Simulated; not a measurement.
## LiBr: equation of state with PBEsol

LiBr:

```
CELL_PARAMETERS angstrom
0.00000 2.75065 2.75065
2.75065 0.00000 2.75065
2.75065 2.75065 0.00000
ATOMIC_POSITIONS crystal
Br 0.50000 0.50000 0.50000
Li 0.00000 0.00000 0.00000
```

```yaml
Program: an electronic-structure code
Task: equation of state
Functional: PBEsol
Potentials_or_basis: all-electron LAPW, scalar-relativistic
Basis_error_allowed: 0.0005 eV/atom
k_mesh: 8 × 8 × 8
Occupations: fermi-dirac, width 0.05 eV
Spin: no spin polarisation
```

The equilibrium volume is 19.79 Å³/atom, the bulk modulus is 29 GPa and the pressure derivative of the bulk modulus is 4.4.

Energy against volume, from the lowest point:
```
volume (Å³/atom)  energy (meV/atom)
          19.563               0.08
          19.979               0.00
          20.395               1.42
          20.812               4.17
          21.228               8.11
          21.644              13.12
          22.060              19.08
```

All runs of the series together: 23 s on 1 thread of Arm Neoverse V2, on a shared host.
